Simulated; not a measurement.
# CuO (P1): further runs

The runs below take CuO through single point, equation of state, with LDA.

Everything below comes from runs of the program. Logs are shortened: lines on timing, memory, paths and dates and some standing lists are left out, and cuts for length are marked.

## (1) Starting point

The typed cell holds 4 atoms: a = 2.993 Å, b = 2.993 Å, c = 5.184 Å, α = 73.22°, β = 73.22°, γ = 60.00°.

The cell comes from a database or a generator and needn't be the stable form of this composition.

## (2) Single point, LDA, 8.91 Å³/atom (volume scaled by 0.94)

Input file input.yaml:

```yaml
crystal:
  lattice:
    - [0.0, -2.0733527743, -2.0733527743]
    - [-2.0733527743, 0.0, -2.0733527743]
    - [2.0733527743, 2.0733527743, -4.1467055485]
  atoms:
    - { symbol: Cu, position: [0.50388754, 0.47698801, 0.4880064] }
    - { symbol: Cu, position: [0.00388754, 0.97698801, 0.9880064] }
    - { symbol: O, position: [0.74611246, 0.77301199, 0.7619936] }
    - { symbol: O, position: [0.24611246, 0.27301199, 0.2619936] }
hamiltonian:
  xc: lda
  pseudopotentials: { kind: paw }
kpoints:
  mp_grid: { grid: [10, 10, 6] }
scf:
  occupations: { method: fermi_dirac, width: 0.05 }
output:
  forces: true
  stress: true
  eigenvalues: true
```

Potentials or basis: built-in PAW.

On the command line:

```
dft run input.yaml --threads 2 --pin off --max-ram 5632MiB --backend cpu --events-out ev --progress --plain --runs-dir out
```

Log:

```text
Warning: RAYON_NUM_THREADS=2 ignored (pool sized by the plan → 2); use --threads N
Engine: dft, aarch64-unknown-linux-gnu
Pseudopotentials: kind: paw
Pseudopotential: Cu, paw, valence charge 19, recommended cutoff 420 eV (normal), Cu.paw
Pseudopotential: O, paw, valence charge 6, recommended cutoff 420 eV (normal), O.paw
Functional definition: SPW92
  exchange = slater_x
  correlation = pw_c
Crystal: 4 atoms, lattice volume = 35.652 Å³
Basis set: ecut = 420 eV, 683 PW (Γ)
Bands: 30, of which v1, the nominal top of the filled ones, is band 25 counted from 1 (24 counted from 0)
Symmetry: 2 space group operations
Space group: P1 (ITA 1), of the structure as read, at distance tolerance 3.3e-5 Å
k-points: 304 of 600 (time reversal used)
Non-local potential: Cu, projectors of the file, l = 0: 3, l = 1: 2, l = 2: 3, l = 3: 1
Non-local potential: O, projectors of the file, l = 0: 2, l = 1: 2, l = 2: 1
PAW form: soft (Blöchl's): semilocal exchange-correlation on the pseudo side does not see the compensation charge
PAW frozen core: Cu, regenerated for the run's functional, and the local potential with it (the file was generated under x = pbe(κ = 0.804, μ = 0.2195149727645171), c = pbe(β = 0.06672455060314922))
PAW frozen core: O, regenerated for the run's functional, and the local potential with it (the file was generated under x = pbe(κ = 0.804, μ = 0.2195149727645171), c = pbe(β = 0.06672455060314922))
PAW one-centre angular grid: Cu, 590 points (default); XC on 64 Gauss nodes
PAW one-centre angular grid: O, 110 points (default); XC on 64 Gauss nodes
Initial density: superposition of atomic densities (neutral atoms: chi_scale 0, normalization atom), corrected by the library's trained network
Initial wavefunctions: pseudopotential atomic-orbital guess
Functional: x = slater, c = lda
SCF iter   1: F=—  HF=-14218.560530 eV  |F-HF|=—  |Δ(HF+E_count)|=         —  Δρ=2.32e-2  dr2=1.27e-1  ethr=1.77e-3  ⟨swp⟩=5.2  Hψ=30690  notcnv=0
preconditioner: auto → Kerker (q_TF=auto, 2.887 Å⁻¹)  [metal: Δε(μ)=0.006 eV  Ē_g=11.918 eV  σ=0.050 eV  W_gap=0.03  n_scr=16 (ndim 8)  ℏωp=36.3 eV  f_vac=0.000  D(μ)=2.74/eV (n_scr^D=28)]
SCF iter   2: F=—  HF=-14218.526498 eV  |F-HF|=—  |Δ(HF+E_count)|=   3.40e-2  Δρ=9.18e-3  dr2=3.04e-2  ethr=2.54e-4  ⟨swp⟩=2.2  Hψ=16938  notcnv=0
SCF iter   3: F=—  HF=-14218.520018 eV  |F-HF|=—  |Δ(HF+E_count)|=   6.48e-3  Δρ=3.87e-3  dr2=4.43e-3  ethr=6.07e-5  ⟨swp⟩=2.7  Hψ=14473  notcnv=0
SCF iter   4: F=—  HF=-14218.518765 eV  |F-HF|=—  |Δ(HF+E_count)|=   1.25e-3  Δρ=1.08e-3  dr2=2.17e-4  ethr=8.86e-6  ⟨swp⟩=2.7  Hψ=15038  notcnv=0
SCF iter   5: F=—  HF=-14218.518713 eV  |F-HF|=—  |Δ(HF+E_count)|=   5.13e-5  Δρ=1.72e-4  dr2=8.76e-6  ethr=4.35e-7  ⟨swp⟩=1.7  Hψ=12552  notcnv=0
SCF iter   6: F=—  HF=-14218.518714 eV  |F-HF|=—  |Δ(HF+E_count)|=   4.36e-7  Δρ=3.22e-5  dr2=1.36e-7  ethr=1.75e-8  ⟨swp⟩=2.0  Hψ=12204  notcnv=0
SCF iter   7: F=-14218.518714 eV  HF=-14218.518714 eV  |F-HF|=1.19e-8  |Δ(HF+E_count)|=   3.25e-8  Δρ=1.59e-5  dr2=5.09e-8  ethr=2.00e-10  ⟨swp⟩=4.7  Hψ=35684  notcnv=0
SCF 1 converged in 7 iterations: F = -14218.518714 eV  dr2 = 5.09e-8
SCF converged after 7 iterations
Free energy (F): -14218.518714 eV
Harris-Foulkes:  -14218.518714 eV  (|F-HF|=1.19e-8)
Internal energy: -14218.494836 eV  (E = F + TS)
E sigma→0 (E₀):  -14218.506775 eV
Entropy (-TS):   -0.023878 eV (-5.970 meV/atom)
Fermi energy:    14.081190 eV
--- Per-component energies (eV) ---
  E_band       = -746.729032
  E_kinetic    = 944.154714
  E_local      = -8985.030406  (includes V_loc(G=0)·N_el)
  E_nonlocal   = 897.658145
  E_hartree    = 3896.236864
  E_xc         = -321.254777
  E_vxc        = -415.024892  (∫ρ·V_xc dr)
  E_paw        = -3482.789271  (= ΣΔE_a)
  E_vpaw       = -980.983442  (= ΣTr[D̂ρ^β])
  E_aug_tail   = 0.005403  (compensation charges beyond the density's cutoff)
  E_ewald      = -7168.568670
  E_core_change = 1.093163  (= ΣΔE_core)
  E_smearing   = -0.023878  (= −TS)
  E_closure    = -0.000000  (closes the sum)
  Σ components = -14218.518714   (vs F -14218.518714, Δ=0.00e0)
--- Forces (eV/Å), atoms counted from 1 ---
  atom   1  Cu    -0.24801053     0.35523236    -1.28888236
  atom   2  Cu    -0.24801053     0.35523236    -1.28888236
  atom   3  O      0.24801183    -0.35523547     1.28888701
  atom   4  O      0.24801183    -0.35523547     1.28888701
  max |Σ_I F_I| component: 9.30e-6 eV/Å
--- Stress (GPa, compression-positive) ---
       -2.222161       0.265527      -0.812540
        0.265527      -1.311796       1.222811
       -0.812541       1.222812       7.202334
  P = ⅓ Tr σ = 1.2228 GPa (12.228 kbar)
--- Band table (eV; the first three rows and the last of 304) ---
  k-point 0: bands = ["-97.3997", "-97.3979", "-55.2712", "-55.2609", "-55.2206", "-55.2063", "-55.2026", "-55.1988", "-5.9081", "-4.3836", "5.8607", "8.5305", "8.7107", "10.2254", "10.5264", "10.5683", "11.3676", "11.5635", "12.0375", "12.0756", "12.2948", "12.3639", "12.5475", "12.7742", "14.6548", "14.8391", "15.7162", "19.9503", "23.8695", "28.0013"]
  k-point 1: bands = ["-97.3996", "-97.3980", "-55.2704", "-55.2615", "-55.2198", "-55.2073", "-55.2024", "-55.1991", "-5.8225", "-4.5081", "6.1237", "8.6172", "8.8030", "9.8062", "10.2602", "10.5738", "11.3845", "11.5191", "11.9833", "11.9950", "12.0227", "12.4615", "12.7247", "13.0337", "14.5817", "14.7321", "16.2411", "19.8287", "24.0835", "28.2701"]
  k-point 2: bands = ["-97.3992", "-97.3983", "-55.2683", "-55.2632", "-55.2173", "-55.2100", "-55.2017", "-55.1999", "-5.5791", "-4.8268", "6.8460", "8.8719", "8.9323", "9.0775", "9.7717", "10.1038", "11.4747", "11.5523", "11.8376", "11.8828", "11.9205", "12.2627", "13.3115", "13.5147", "14.3344", "14.4380", "17.3367", "19.3559", "24.8392", "28.0974"]
  k-point 303: bands = ["-97.3976", "-97.3976", "-55.2764", "-55.2764", "-55.2179", "-55.2179", "-55.2049", "-55.2049", "-4.3361", "-4.3361", "6.9152", "6.9152", "8.4132", "8.4132", "9.1962", "9.1962", "11.5449", "11.5449", "12.1451", "12.1451", "12.3895", "12.3895", "13.3155", "13.3155", "13.6011", "13.6011", "21.3611", "21.3611", "23.8883", "23.8883"]
```

Wall time 14 s (2 threads of Arm Neoverse V1, shared host); peak memory 0.48 GiB.

Results:

```yaml
Free_energy: -14218.5187 eV
Pressure: 1.2 GPa
Largest_force: 1.360 eV/Å
Band_gap_on_the_k_mesh: none (metal or under the smearing width)
```

Caveat: the pressure holds a Pulay correction of +1.1 GPa for the finite cutoff; the run has no spin polarisation; semilocal functionals often make such compounds metallic where correlation or magnetic order opens a gap, which also shifts bond lengths; the PAW data sets come from PBE, with cores solved anew for the run's functional, which leaves a small shift of forces and pressure; forces of over 1 eV/Å show positions far from the minimum, so gaps and moduli don't describe the material at rest.

## (3) Single point, LDA, 9.10 Å³/atom (volume scaled by 0.96)

Edit input.yaml of step 2 so:

```diff
@@ -2,5 +2,5 @@
   lattice:
-    - [0.0, -2.0733527743, -2.0733527743]
-    - [-2.0733527743, 0.0, -2.0733527743]
-    - [2.0733527743, 2.0733527743, -4.1467055485]
+    - [0.0, -2.0879543312, -2.0879543312]
+    - [-2.0879543312, 0.0, -2.0879543312]
+    - [2.0879543312, 2.0879543312, -4.1759086624]
   atoms:
@@ -21 +21,5 @@
   eigenvalues: true
+  write_density: true
+  write_potential: true
+  elf: true
+  volumetric_format: npy
```

Potentials or basis: built-in PAW.

On the command line:

```
dft run input.yaml --threads 2 --pin off --max-ram 5632MiB --backend cpu --events-out ev --progress --plain --runs-dir out
```

Wall time 21 s (2 threads of Arm Neoverse V1, shared host); peak memory 0.5 GiB.

Results (log left out):

```
Free energy            : -14218.5136 eV
Pressure               : -3.3 GPa
Largest force          : 1.234 eV/Å
Band gap on the k mesh : none (metal or under the smearing width)
```

Caveat: the pressure holds a Pulay correction of +1.1 GPa for the finite cutoff; the run has no spin polarisation; semilocal functionals often make such compounds metallic where correlation or magnetic order opens a gap, which also shifts bond lengths; the PAW data sets come from PBE, with cores solved anew for the run's functional, which leaves a small shift of forces and pressure; forces of over 1 eV/Å show positions far from the minimum, so gaps and moduli don't describe the material at rest.

## (4) Single point, LDA, 9.29 Å³/atom (volume scaled by 0.98)

Edit input.yaml of step 3 so:

```diff
@@ -2,5 +2,5 @@
   lattice:
-    - [0.0, -2.0879543312, -2.0879543312]
-    - [-2.0879543312, 0.0, -2.0879543312]
-    - [2.0879543312, 2.0879543312, -4.1759086624]
+    - [0.0, -2.1023544713, -2.1023544713]
+    - [-2.1023544713, 0.0, -2.1023544713]
+    - [2.1023544713, 2.1023544713, -4.2047089426]
   atoms:
```

On the command line:

```
dft run input.yaml --threads 2 --pin off --max-ram 5632MiB --backend cpu --events-out ev --progress --plain --runs-dir out
```

It took 19 s on 2 threads of Arm Neoverse V1, shared host; peak memory 0.5 GiB.

It converged, with:

| Property | Result |
| --- | --- |
| Free energy | -14218.4883 eV |
| Pressure | -7.3 GPa |
| Largest force | 1.117 eV/Å |
| Band gap on the k mesh | none (metal or under the smearing width) |

Caveat: the pressure holds a Pulay correction of +1.0 GPa for the finite cutoff; the run has no spin polarisation; semilocal functionals often make such compounds metallic where correlation or magnetic order opens a gap, which also shifts bond lengths; the PAW data sets come from PBE, with cores solved anew for the run's functional, which leaves a small shift of forces and pressure; forces of over 1 eV/Å show positions far from the minimum, so gaps and moduli don't describe the material at rest.

## (5) Single point, LDA, 9.48 Å³/atom

Edit input.yaml of step 4 so:

```diff
@@ -2,5 +2,5 @@
   lattice:
-    - [0.0, -2.1023544713, -2.1023544713]
-    - [-2.1023544713, 0.0, -2.1023544713]
-    - [2.1023544713, 2.1023544713, -4.2047089426]
+    - [0.0, -2.11656, -2.11656]
+    - [-2.11656, 0.0, -2.11656]
+    - [2.11656, 2.11656, -4.23312]
   atoms:
@@ -21,5 +21 @@
   eigenvalues: true
-  write_density: true
-  write_potential: true
-  elf: true
-  volumetric_format: npy
```

On the command line:

```
dft run input.yaml --threads 2 --pin off --max-ram 5632MiB --backend cpu --events-out ev --progress --plain --runs-dir out
```

Run time: 14 s. Hardware: 2 threads of Arm Neoverse V1, shared host; peak memory 0.49 GiB.

The run converged. Its results:

| Property | Result |
| --- | --- |
| Free energy | -14218.4451 eV |
| Pressure | -10.9 GPa |
| Largest force | 1.008 eV/Å |
| Band gap on the k mesh | none (metal or under the smearing width) |

Caveat: the pressure holds a Pulay correction of +1.0 GPa for the finite cutoff; the run has no spin polarisation; semilocal functionals often make such compounds metallic where correlation or magnetic order opens a gap, which also shifts bond lengths; the PAW data sets come from PBE, with cores solved anew for the run's functional, which leaves a small shift of forces and pressure; forces of over 1 eV/Å show positions far from the minimum, so gaps and moduli don't describe the material at rest.

## (6) Single point, LDA, 9.67 Å³/atom (volume scaled by 1.02)

Edit input.yaml of step 5 so:

```diff
@@ -2,5 +2,5 @@
   lattice:
-    - [0.0, -2.11656, -2.11656]
-    - [-2.11656, 0.0, -2.11656]
-    - [2.11656, 2.11656, -4.23312]
+    - [0.0, -2.1305773621, -2.1305773621]
+    - [-2.1305773621, 0.0, -2.1305773621]
+    - [2.1305773621, 2.1305773621, -4.2611547243]
   atoms:
```

Potentials or basis: built-in PAW.

On the command line:

```
dft run input.yaml --threads 2 --pin off --max-ram 5632MiB --backend cpu --events-out ev --progress --plain --runs-dir out
```

Wall time 17 s (2 threads of Arm Neoverse V1, shared host); peak memory 0.5 GiB.

It converged, with:

| Item | Value |
| --- | --- |
| Free energy | -14218.3861 eV |
| Pressure | -14.0 GPa |
| Largest force | 0.906 eV/Å |
| Band gap on the k mesh | none (metal or under the smearing width) |

Caveat: the pressure holds a Pulay correction of +1.0 GPa for the finite cutoff; the run has no spin polarisation; semilocal functionals often make such compounds metallic where correlation or magnetic order opens a gap, which also shifts bond lengths; the PAW data sets come from PBE, with cores solved anew for the run's functional, which leaves a small shift of forces and pressure.

## (7) Single point, LDA, 9.86 Å³/atom (volume scaled by 1.04)

Edit input.yaml of step 6 so:

```diff
@@ -2,5 +2,5 @@
   lattice:
-    - [0.0, -2.1305773621, -2.1305773621]
-    - [-2.1305773621, 0.0, -2.1305773621]
-    - [2.1305773621, 2.1305773621, -4.2611547243]
+    - [0.0, -2.1444126677, -2.1444126677]
+    - [-2.1444126677, 0.0, -2.1444126677]
+    - [2.1444126677, 2.1444126677, -4.2888253355]
   atoms:
```

On the command line:

```
dft run input.yaml --threads 2 --pin off --max-ram 5632MiB --backend cpu --events-out ev --progress --plain --runs-dir out
```

It took 17 s on 2 threads of Arm Neoverse V1, shared host; peak memory 0.5 GiB.

The run converged. Its results:

| Item | Value |
| --- | --- |
| Free energy | -14218.3129 eV |
| Pressure | -16.8 GPa |
| Largest force | 0.811 eV/Å |
| Band gap on the k mesh | none (metal or under the smearing width) |

Caveat: the pressure holds a Pulay correction of +1.0 GPa for the finite cutoff; the run has no spin polarisation; semilocal functionals often make such compounds metallic where correlation or magnetic order opens a gap, which also shifts bond lengths; the PAW data sets come from PBE, with cores solved anew for the run's functional, which leaves a small shift of forces and pressure.

## (8) Single point, LDA, 10.05 Å³/atom (volume scaled by 1.06)

Edit input.yaml of step 7 so:

```diff
@@ -2,5 +2,5 @@
   lattice:
-    - [0.0, -2.1444126677, -2.1444126677]
-    - [-2.1444126677, 0.0, -2.1444126677]
-    - [2.1444126677, 2.1444126677, -4.2888253355]
+    - [0.0, -2.1580717154, -2.1580717154]
+    - [-2.1580717154, 0.0, -2.1580717154]
+    - [2.1580717154, 2.1580717154, -4.3161434309]
   atoms:
```

On the command line:

```
dft run input.yaml --threads 2 --pin off --max-ram 5632MiB --backend cpu --events-out ev --progress --plain --runs-dir out
```

It took 18 s on 2 threads of Arm Neoverse V1, shared host; peak memory 0.51 GiB.

It converged, with:

```
Free energy            : -14218.2272 eV
Pressure               : -19.3 GPa
Largest force          : 0.723 eV/Å
Band gap on the k mesh : none (metal or under the smearing width)
```

Caveat: the pressure holds a Pulay correction of +1.0 GPa for the finite cutoff; the run has no spin polarisation; semilocal functionals often make such compounds metallic where correlation or magnetic order opens a gap, which also shifts bond lengths; the PAW data sets come from PBE, with cores solved anew for the run's functional, which leaves a small shift of forces and pressure.

## (9) Equation of state, LDA

Potentials or basis: built-in PAW.

No new run: the results of the series are fitted here.

What came out:

- Equilibrium volume: 8.96 Å³/atom
- Bulk modulus at fixed shape and positions: 219 GPa
- Pressure derivative of the bulk modulus: 4.6

Energy against volume, from the lowest point:
```
volume (Å³/atom)  energy (meV/atom)
           8.913               0.00
           9.103               1.27
           9.292               7.60
           9.482              18.41
           9.671              33.14
           9.861              51.46
          10.051              72.88
```

Caveat: the cell was scaled at fixed shape and fractional positions, which overstates the stiffness of a crystal with free parameters, most of all of layers and chains; the run has no spin polarisation.
